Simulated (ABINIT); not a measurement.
# BeSe (F-43m) in ABINIT: notebook

The runs below take BeSe through single point, with PBE, LDA, PBEsol.

Program: ABINIT 10.8.3 (patched build). These are calculated values, not measurements. Logs are shortened: lines on timing, memory, paths and dates and some standing lists are left out, and cuts for length are marked. The log counts tension as positive stress, the text compression.

**1. The crystal as given**

Symmetry: F-43m, No. 216, cubic system. Conventional cell: a = 5.070 Å, b = 5.070 Å, c = 5.070 Å, α = 90.00°, β = 90.00°, γ = 90.00°. Se (site symmetry -43m) is surrounded by 4 Be at 2.20 Å. Around Be (site symmetry -43m) lie 4 Se at 2.20 Å.

**2. Single point, PBE**

Input file run.abi:

```
# Pseudopotentials
pp_dirpath "./"
pseudos "Se.GGA_PBE-JTH.xml, Be.GGA_PBE-JTH.xml"

# Structure
acell 3*1.0 Angstrom
rprim
     0.0000000000     2.5350000000     2.5350000000
     2.5350000000     0.0000000000     2.5350000000
     2.5350000000     2.5350000000     0.0000000000
ntypat 2
znucl 34 4
natom 2
typat 1 2
xred
     0.7500000000     0.7500000000     0.7500000000
     0.0000000000     0.0000000000     0.0000000000

# Plane-wave basis
ecut 16.0
pawecutdg 32.0
pawxcdev 0

# k points
kptopt 1
ngkpt 7 7 7
nshiftk 1
shiftk 0.0 0.0 0.0

# Exchange and correlation
ixc 11

# Bands and occupations
nband 9
occopt 3
tsmear 0.00183747

# SCF cycle
nstep 100
tolvrs 1.0e-9

# Output
iomode 3
prtwf 0
prtden 0
prteig 0
prtebands 0
enunit 2
```

Potentials or basis: JTH PAW PBE v2.0.

Run with:

```sh
abinit run.abi > log 2>&1
```

run.abo:

```text
.Version 10.8.3 of ABINIT
 Symmetries : space group F-4 3 m (#216); Bravais cF (face-center cubic)
================================================================================
 Values of the parameters that define the memory need of the present run
     intxc =       0    ionmov =       0      iscf =      17    lmnmax =       8
     lnmax =       4     mgfft =      27  mpssoang =       2    mqgrid =    3001
     natom =       2  nloc_mem =       2    nspden =       1   nspinor =       1
    nsppol =       1      nsym =      24    n1xccc =       1    ntypat =       2
    occopt =       3   xclevel =       2
       mpw =         683          nfft =       19683          nkpt =          20
 PAW method is used; the additional fine FFT grid is defined by:
   mgfftf=        36    nfftf =     46656
================================================================================
================================================================================

--------------------------------------------------------------------------------
------------- Echo of variables that govern the present computation ------------
--------------------------------------------------------------------------------
 -outvars: echo values of preprocessed input variables --------
            acell      1.8897261259E+00  1.8897261259E+00  1.8897261259E+00 Bohr
              amu      7.89600000E+01  9.01218200E+00
             ecut      1.60000000E+01 Hartree
           enunit           2
              ixc          11
         kptrlatt        7    0    0      0    7    0      0    0    7
          kptrlen      4.74230922E+01
            natom           2
            nband           9
            ngfft          27      27      27
          ngfftdg          36      36      36
             nkpt          20
            nstep         100
             nsym          24
           ntypat           2
           occopt           3
        pawecutdg      3.20000000E+01 Hartree
         pawxcdev           0
           prtden           0
        prtebands           0
           prteig           0
            prtwf           0
            rprim      0.0000000000E+00  2.5350000000E+00  2.5350000000E+00
                       2.5350000000E+00  0.0000000000E+00  2.5350000000E+00
                       2.5350000000E+00  2.5350000000E+00  0.0000000000E+00
          spgroup         216
           tolvrs      1.00000000E-09
           tsmear      1.83747000E-03 Hartree
            typat      1  2
           useylm           1
           xangst      3.8025000000E+00  3.8025000000E+00  3.8025000000E+00
                       0.0000000000E+00  0.0000000000E+00  0.0000000000E+00
            xcart      7.1856835938E+00  7.1856835938E+00  7.1856835938E+00
                       0.0000000000E+00  0.0000000000E+00  0.0000000000E+00
             xred      7.5000000000E-01  7.5000000000E-01  7.5000000000E-01
                       0.0000000000E+00  0.0000000000E+00  0.0000000000E+00
            znucl       34.00000    4.00000

================================================================================

 chkinp: Checking input parameters for consistency.

================================================================================
== DATASET  1 ==================================================================

--- !DatasetInfo
iteration_state: {dtset: 1, }
dimensions: {natom: 2, nkpt: 20, mband: 9, nsppol: 1, nspinor: 1, nspden: 1, mpw: 683, }
cutoff_energies: {ecut:  16.0, pawecutdg:  32.0, }
electrons: {nelect:   1.00000000E+01, charge:   0.00000000E+00, occopt:   3.00000000E+00, tsmear:   1.83747000E-03, }
meta: {optdriver: 0, ionmov: 0, optcell: 0, iscf: 17, paral_kgb: 0, }
...

 Exchange-correlation functional for the present dataset will be:
  GGA: Perdew-Burke-Ernzerhof functional - ixc=11
  J.P.Perdew, K.Burke, M.Ernzerhof, PRL 77, 3865 (1996)

 Real(R)+Recip(G) space primitive vectors, cartesian coordinates (Bohr,Bohr^-1):
 R(1)=  0.0000000  4.7904557  4.7904557  G(1)= -0.1043742  0.1043742  0.1043742
 R(2)=  4.7904557  0.0000000  4.7904557  G(2)=  0.1043742 -0.1043742  0.1043742
 R(3)=  4.7904557  4.7904557  0.0000000  G(3)=  0.1043742  0.1043742 -0.1043742
 Unit cell volume ucvol=  2.1986722E+02 bohr^3
 Angles (23,13,12)=  6.00000000E+01  6.00000000E+01  6.00000000E+01 degrees

 Coarse grid specifications (used for wave-functions):

 getcut: wavevector=  0.0000  0.0000  0.0000  ngfft=  27  27  27
         ecut(hartree)=     16.000   => boxcut(ratio)=   2.13451

 Fine grid specifications (used for densities):

 getcut: wavevector=  0.0000  0.0000  0.0000  ngfft=  36  36  36
         ecut(hartree)=     32.000   => boxcut(ratio)=   2.08675

[... 41 lines left out ...]

 Cartesian components of stress tensor (hartree/bohr^3)
  sigma(1 1)= -1.39918384E-04  sigma(3 2)=  0.00000000E+00
  sigma(2 2)= -1.39918384E-04  sigma(3 1)=  0.00000000E+00
  sigma(3 3)= -1.39918384E-04  sigma(2 1)=  0.00000000E+00

--- !ResultsGS
iteration_state: {dtset: 1, }
comment   : Summary of ground state results
lattice_vectors:
- [  0.0000000,   4.7904557,   4.7904557, ]
- [  4.7904557,   0.0000000,   4.7904557, ]
- [  4.7904557,   4.7904557,   0.0000000, ]
lattice_lengths: [   6.77473,    6.77473,    6.77473, ]
lattice_angles: [ 60.000,  60.000,  60.000, ] # degrees, (23, 13, 12)
lattice_volume:   2.1986722E+02
convergence: {deltae: -8.800E-12, res2:  1.544E-10, residm:  1.010E-10, diffor: null, }
etotal    :  -2.44040536E+01
entropy   :   0.00000000E+00
fermie    :   1.12195122E-01
cartesian_stress_tensor: # hartree/bohr^3
- [ -1.39918384E-04,   0.00000000E+00,   0.00000000E+00, ]
- [  0.00000000E+00,  -1.39918384E-04,   0.00000000E+00, ]
- [  0.00000000E+00,   0.00000000E+00,  -1.39918384E-04, ]
pressure_GPa:   4.1165E+00
xred      :
- [  7.5000E-01,   7.5000E-01,   7.5000E-01, Se]
- [  0.0000E+00,   0.0000E+00,   0.0000E+00, Be]
cartesian_forces: # hartree/bohr
- [ -1.12417080E-28,  -1.12417080E-28,   3.37251240E-28, ]
- [  1.12417080E-28,   1.12417080E-28,  -3.37251240E-28, ]
force_length_stats: {min:   3.72845274E-28, max:   3.72845274E-28, mean:   3.72845274E-28, }
...

 Integrated electronic density in atomic spheres:
 ------------------------------------------------
 Atom  Sphere_radius  Integrated_density
    1        2.21132          4.14405091
    2        1.60728          2.54995011

================================================================================

 ----iterations are completed or convergence reached----

 Mean square residual over all n,k,spin=   11.926E-13; max=  10.098E-11
 reduced coordinates (array xred) for    2 atoms
       0.750000000000      0.750000000000      0.750000000000
       0.000000000000      0.000000000000      0.000000000000
 rms dE/dt=  1.5232E-27; max dE/dt=  2.1541E-27; dE/dt below (all hartree)
    1      -0.000000000000     -0.000000000000      0.000000000000
    2       0.000000000000      0.000000000000      0.000000000000

 cartesian coordinates (angstrom) at end:
    1      3.80250000000000     3.80250000000000     3.80250000000000
    2      0.00000000000000     0.00000000000000     0.00000000000000

 cartesian forces (hartree/bohr) at end:
    1     -0.00000000000000    -0.00000000000000     0.00000000000000
    2      0.00000000000000     0.00000000000000    -0.00000000000000
 frms,max,avg= 2.1526232E-28 3.3725124E-28   0.000E+00  0.000E+00  0.000E+00 h/b

 cartesian forces (eV/Angstrom) at end:
    1     -0.00000000000000    -0.00000000000000     0.00000000000000
    2      0.00000000000000     0.00000000000000    -0.00000000000000
 frms,max,avg= 1.1069234E-26 1.7342156E-26   0.000E+00  0.000E+00  0.000E+00 e/A
 length scales=  1.889726125908  1.889726125908  1.889726125908 bohr
              =  1.000000000000  1.000000000000  1.000000000000 angstroms
 Fermi (or HOMO) energy (hartree) =   0.11220   Average Vxc (hartree)=  -0.36394
 Eigenvalues (hartree) for nkpt=  20  k points:
 kpt#   1, nband=  9, wtk=  0.00292, kpt=  0.0000  0.0000  0.0000 (reduced coord)
  -3.59965   -0.45398    0.06360    0.06360    0.06360    0.23661    0.24798    0.24798
   0.24798
      occupation numbers for kpt#   1
   2.00000    2.00000    2.00000    2.00000    2.00000    0.00000    0.00000    0.00000
   0.00000
 prteigrs : prtvol=0 or 1, do not print more k-points.

 Fermi (or HOMO) energy (eV) =   3.05298   Average Vxc (eV)=  -9.90341
 Eigenvalues (   eV  ) for nkpt=  20  k points:
 kpt#   1, nband=  9, wtk=  0.00292, kpt=  0.0000  0.0000  0.0000 (reduced coord)
 -97.95146  -12.35342    1.73076    1.73076    1.73076    6.43839    6.74790    6.74790
   6.74790
 prteigrs : prtvol=0 or 1, do not print more k-points.

--- !EnergyTerms
iteration_state     : {dtset: 1, }
comment             : Components of total free energy in Hartree
kinetic             :  5.44207896938539E+00
hartree             :  2.61725344859749E+00
xc                  : -7.18415620049239E+00
Ewald energy        : -1.44509087480327E+01
psp_core            :  1.60111888410894E+00
local_psp           : -9.06633108256007E+00
PAW spherical_terms : -3.36310550836926E+00
internal            : -2.44040502373626E+01
'-kT*entropy'       : -6.06668021728244E-15
total_energy        : -2.44040502373626E+01
total_energy_eV     : -6.64068036975198E+02
...

--- !EnergyTermsDC
iteration_state     : {dtset: 1, }
comment             : '"Double-counting" decomposition of free energy'
band_energy         : -8.28691388721451E+00
Ewald energy        : -1.44509087480327E+01
psp_core            :  1.60111888410894E+00
xc_dc               : -5.08536891176429E+00
PAW spherical_terms :  1.81801905881708E+00
internal            : -2.44040536040854E+01
'-kT*entropy'       : -6.06668021728244E-15
total_energy_dc     : -2.44040536040854E+01
total_energy_dc_eV  : -6.64068128588394E+02
...

--- !EnergyTermsWithPAWCore
iteration_state     : {dtset: 1, }
comment             : 'Components of total free energy, including PAW core contributions'
Total energy        : -2.44491771210877E+03
Total energy DC     : -2.44491771547550E+03
Total energy (eV)   : -6.65296002038320E+04
Total energy DC (eV): -6.65296002954452E+04
...

 Cartesian components of stress tensor (hartree/bohr^3)
  sigma(1 1)= -1.39918384E-04  sigma(3 2)=  0.00000000E+00
  sigma(2 2)= -1.39918384E-04  sigma(3 1)=  0.00000000E+00
  sigma(3 3)= -1.39918384E-04  sigma(2 1)=  0.00000000E+00

-Cartesian components of stress tensor (GPa)         [Pressure=  4.1165E+00 GPa]
- sigma(1 1)= -4.11654098E+00  sigma(3 2)=  0.00000000E+00
- sigma(2 2)= -4.11654098E+00  sigma(3 1)=  0.00000000E+00
- sigma(3 3)= -4.11654098E+00  sigma(2 1)=  0.00000000E+00

== END DATASET(S) ==============================================================
================================================================================

 -outvars: echo values of variables after computation  --------
            acell      1.8897261259E+00  1.8897261259E+00  1.8897261259E+00 Bohr
           etotal     -2.4404053604E+01
            fcart     -1.1241707993E-28 -1.1241707993E-28  3.3725123980E-28
                       1.1241707993E-28  1.1241707993E-28 -3.3725123980E-28
            rprim      0.0000000000E+00  2.5350000000E+00  2.5350000000E+00
                       2.5350000000E+00  0.0000000000E+00  2.5350000000E+00
                       2.5350000000E+00  2.5350000000E+00  0.0000000000E+00
           strten     -1.3991838389E-04 -1.3991838389E-04 -1.3991838389E-04
                       0.0000000000E+00  0.0000000000E+00  0.0000000000E+00
           xangst      3.8025000000E+00  3.8025000000E+00  3.8025000000E+00
                       0.0000000000E+00  0.0000000000E+00  0.0000000000E+00
             xred      7.5000000000E-01  7.5000000000E-01  7.5000000000E-01
                       0.0000000000E+00  0.0000000000E+00  0.0000000000E+00
 Calculation completed.
```

It took 6.2 s on 1 thread of Arm Neoverse V1, shared host; peak memory 0.08 GiB.

What came out:

| Quantity | Value |
| --- | --- |
| Free energy | -664.0681 eV |
| Band gap on the k mesh | 2.66 eV, indirect (least direct gap 4.71 eV) |
| Valence electrons inside the program's atomic spheres | Se 4.14; Be 2.55 |

Levels at points of the mesh, in eV from the valence-band top:
| k point | band 2 | band 3 | band 4 | band 5 | band 6 | band 7 | band 8 | band 9 |
| --- | --- | --- | --- | --- | --- | --- | --- | --- |
| (0.00, 0.00, 0.00) | -14.08 | 0.00 | 0.00 | 0.00 | 4.71 | 5.02 | 5.02 | 5.02 |

Caveat: the cutoff is too short for stress, so the log's stress isn't used; an odd mesh through Γ misses points on the zone boundary, where band edges often lie.

**3. Single point, LDA**

Input file run.abi:

```
# Pseudopotentials
pp_dirpath "./"
pseudos "Se.upf, Be.upf"

# Structure
acell 3.5850313806 3.5850313806 3.5850313806 Angstrom
rprim
     0.0000000000     0.7071067812     0.7071067812
     0.7071067812     0.0000000000     0.7071067812
     0.7071067812     0.7071067812     0.0000000000
ntypat 2
znucl 34 4
natom 2
typat 1 2
xred
     0.7500000000     0.7500000000     0.7500000000
     0.0000000000     0.0000000000     0.0000000000

# Plane-wave basis
ecut 40.0

# k points
kptopt 1
ngkpt 7 7 7
nshiftk 1
shiftk 0.0 0.0 0.0

# Exchange and correlation
ixc 7

# Bands and occupations
nband 14
occopt 3
tsmear 0.05 eV

# SCF cycle
nstep 100
tolvrs 1.0e-10

# Output
iomode 3
prtwf 0
prtden 0
prteig 0
prtebands 0
```

Potentials or basis: PseudoDojo NC SR LDA v0.4.1 standard.

Run with:

```sh
abinit run.abi > log 2>&1
```

Run time: 18 s. Hardware: 1 thread of Arm Neoverse V2, shared host; peak memory 0.07 GiB.

Results (log left out):

- Free energy: -3675.4904 eV
- Pressure: 0.3 GPa
- Band gap on the k mesh: 2.53 eV, indirect (least direct gap 4.49 eV)
- Valence electrons inside the program's atomic spheres: Se 13.39; Be 3.17

Levels at points of the mesh, in eV from the valence-band top:
```csv
k point,band 6,band 7,band 8,band 9,band 10,band 11,band 12,band 13,band 14
"(0.00, 0.00, 0.00)",-46.96,-14.12,0.00,0.00,0.00,4.49,4.96,4.96,4.96
```

Caveat: an odd mesh through Γ misses points on the zone boundary, where band edges often lie.

**4. Single point, PBEsol**

Input file run.abi:

```
# Pseudopotentials
pp_dirpath "./"
pseudos "Se.GGA_PBE-JTH.xml, Be.GGA_PBE-JTH.xml"

# Structure
acell 3*1.0
rprim
     0.0000000000     4.7904557259     4.7904557259
     4.7904557259     0.0000000000     4.7904557259
     4.7904557259     4.7904557259     0.0000000000
ntypat 2
znucl 34 4
natom 2
typat 1 2
xred
     0.7500000000     0.7500000000     0.7500000000
     0.0000000000     0.0000000000     0.0000000000

# Plane-wave basis
ecut 16.0
pawecutdg 32.0

# k points
kptopt 1
ngkpt 7 7 7
nshiftk 1
shiftk 0.0 0.0 0.0

# Exchange and correlation
ixc -116133

# Bands and occupations
nband 9
occopt 3
tsmear 0.00183747

# SCF cycle
nstep 100
tolvrs 1.0e-9

# Output
iomode 3
prtwf 0
prteig 0
prtebands 0
enunit 2
prtden 1
prtvha 1
prtvclmb 1
prtpot 1
```

Potentials or basis: JTH PAW PBE v2.0.

Run with:

```sh
abinit run.abi > log 2>&1
```

Run time: 7.2 s. Hardware: 1 thread of Arm Neoverse V2, shared host; peak memory 0.09 GiB.

The run converged. Its results:

```
Free energy                                           : -661.7866 eV
Band gap on the k mesh                                : 2.51 eV, indirect (least direct gap 4.56 eV)
Valence electrons inside the program's atomic spheres : Se 4.14; Be 2.55
```

Levels at points of the mesh, in eV from the valence-band top:
```csv
k point,band 2,band 3,band 4,band 5,band 6,band 7,band 8,band 9
"(0.00, 0.00, 0.00)",-14.11,0.00,0.00,0.00,4.56,4.98,4.98,4.98
```

Caveat: the cutoff is too short for stress, so the log's stress isn't used; the PAW data sets were made with another functional, which shifts forces and pressure a little; an odd mesh through Γ misses points on the zone boundary, where band edges often lie.

**5. Single point, PBE**

run.abi: that of step 4 with these lines changed.

```diff
@@ -2,3 +2,3 @@
 pp_dirpath "./"
-pseudos "Se.GGA_PBE-JTH.xml, Be.GGA_PBE-JTH.xml"
+pseudos "Se.upf, Be.upf"
 
@@ -19,4 +19,3 @@
 # Plane-wave basis
-ecut 16.0
-pawecutdg 32.0
+ecut 44.0
 
@@ -29,6 +28,6 @@
 # Exchange and correlation
-ixc -116133
+ixc 11
 
 # Bands and occupations
-nband 9
+nband 14
 occopt 3
@@ -38,3 +37,3 @@
 nstep 100
-tolvrs 1.0e-9
+tolvrs 1.0e-10
 
@@ -50 +49,2 @@
 prtpot 1
+prtelf 1
```

Potentials or basis: PseudoDojo NC SR PBE v0.4.1 standard.

Run with:

```sh
abinit run.abi > log 2>&1
```

It took 26 s on 1 thread of Arm Neoverse V2, shared host; peak memory 0.09 GiB.

It converged, with:

| Item | Value |
| --- | --- |
| Free energy | -3680.2989 eV |
| Pressure | 5.5 GPa |
| Band gap on the k mesh | 2.67 eV, indirect (least direct gap 4.70 eV) |
| Valence electrons inside the program's atomic spheres | Se 13.36; Be 3.15 |

Levels at points of the mesh, in eV from the valence-band top:
| k point | band 6 | band 7 | band 8 | band 9 | band 10 | band 11 | band 12 | band 13 | band 14 |
| --- | --- | --- | --- | --- | --- | --- | --- | --- | --- |
| (0.00, 0.00, 0.00) | -46.84 | -14.09 | 0.00 | 0.00 | 0.00 | 4.70 | 5.02 | 5.02 | 5.02 |

Caveat: an odd mesh through Γ misses points on the zone boundary, where band edges often lie. As with any semilocal functional, this PBE gap is likely too small.

**6. The runs side by side**

| level | potentials or basis | cutoff (eV) | fine-grid cutoff | gap on the mesh (eV) | pressure (GPa) |
| --- | --- | --- | --- | --- | --- |
| PBE | JTH PAW PBE v2.0 | 435 | 870.764 eV | 2.66 | - |
| LDA | PseudoDojo NC SR LDA v0.4.1 standard | 1088 | - | 2.53 | 0.3 |
| PBEsol | JTH PAW PBE v2.0 | 435 | 870.764 eV | 2.51 | - |
| PBE | PseudoDojo NC SR PBE v0.4.1 standard | 1197 | - | 2.67 | 5.5 |

Alike in all rows: task single point; no spin polarisation; cell as given; k mesh 7 × 7 × 7; smearing fermi-dirac 0.05 eV.

Caveats: an odd mesh through Γ misses points on the zone boundary, where band edges often lie; the PAW data sets were made with another functional, which shifts forces and pressure a little (some runs).

Total energies depend on the potentials used, so only differences within one code and one set of settings carry meaning.
